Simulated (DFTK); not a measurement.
The system is YSi2.

```
Y Si
1.0
     3.85000    0.00000    0.00000
    -1.92500    3.33420    0.00000
     0.00000    0.00000    4.14000
Y Si
1 2
Direct
  0.00000 0.00000 0.00000
  0.66667 0.33333 0.50000
  0.33333 0.66667 0.50000
```

```yaml
Program: DFTK 0.8.2
Task: single point
Functional: PBE
Potentials_or_basis: dojo.nc.sr.pbe.v0_4_1.standard.upf (PBE)
Cutoff: 980 eV
k_mesh: 8 × 8 × 7
Occupations: fermi-dirac, width 0.05 eV
Spin: no spin polarisation
```

On this cell: pressure 10.6 GPa; largest force under 0.003 eV/Å; band gap on the k mesh none (metal or under the smearing width).

The same run follows on a disturbed copy (atoms moved at random, drawn with an rms of 0.05 Å):

```
Y Si
1.0
     3.85000    0.00000    0.00000
    -1.92500    3.33420    0.00000
     0.00000    0.00000    4.14000
Y Si
1 2
Cartesian
  -0.0058 0.0028 0.0292
  1.9402 1.0937 2.0626
  0.0334 2.1954 2.0662
```

**Question.** What changes?

**Answer.** The energy (extrapolated to zero smearing) moves by +4.4 meV/atom; pressure 10.7 GPa; largest force 0.473 eV/Å; band gap on the k mesh none (metal or under the smearing width).

Forces in eV/Å, atoms in the order of the input:
```
Y    0.132 -0.112 -0.347
Si   0.245 -0.112  0.171
Si  -0.377  0.224  0.176
```

Stress tensor (GPa, compression positive):
```
16.29 -0.90 -0.08
-0.90 15.35  0.07
-0.08  0.07  0.49
```

Run times: of two timed runs behind this (PBE single point; inputs of 3 atoms), the shorter took 1.8 min of wall time and the longer 18 min, on one thread of AMD EPYC 9R45 (Zen 5). Launch command: `julia --threads=1 run.jl`. The hosts were shared, so the times are rough.
